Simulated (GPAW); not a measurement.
# CaGe2: single point with PBE

The system is CaGe2.

```
Ge Ca
1.0
     1.98769    1.14759    5.24761
    -1.98769    1.14759    5.24761
     0.00000   -2.29518    5.24761
Ge Ca
2 1
Direct
  0.20148 0.20148 0.20148
  0.79852 0.79852 0.79852
  0.00000 0.00000 0.00000
```

The cell comes from a database or a generator and needn't be the stable form of this composition.

```yaml
Program: GPAW 26.7.0
Task: single point
Functional: PBE
Potentials_or_basis: GPAW PAW data sets (gpaw-data 1.2.1)
Cutoff: 600 eV
Basis: pw
k_mesh: 8 × 8 × 8
Occupations: gaussian, width 0.1 eV
Spin: no spin polarisation
Maxiter: 150
```

| Quantity | Value |
| --- | --- |
| Pressure | 1.5 GPa |
| Largest force | 0.195 eV/Å |
| Band gap on the k mesh | none (metal or under the smearing width) |

Forces in eV/Å, atoms in the order of the input:
```
Ge   0.000  0.000  0.195
Ge   0.000  0.000 -0.195
Ca   0.000  0.000  0.000
```

Stress tensor (GPa, compression positive):
```
1.57 0.00 0.00
0.00 1.57 0.00
0.00 0.00 1.48
```

Levels at points of the mesh, in eV from the Fermi level:
```csv
k point,band 5,band 6,band 7,band 8,band 9,band 10,band 11,band 12,band 13,band 14
"(0.00, 0.00, 0.00)",-11.72,-5.04,-2.50,-0.86,-0.86,1.04,2.79,2.79,3.23,3.23
"(0.50, 0.00, 0.00)",-9.60,-7.79,-2.68,-2.29,-1.81,-0.07,0.58,3.82,4.01,4.28
"(0.50, 0.50, 0.00)",-9.42,-7.84,-3.68,-2.06,-2.06,0.24,2.11,2.91,3.85,4.40
"(0.50, 0.50, 0.50)",-11.43,-6.45,-0.38,-0.38,0.19,1.35,1.50,1.50,1.55,3.18
```

It took 2 min on 1 thread of Arm Neoverse V1, with other jobs on the host, peak memory 0.26 GiB.
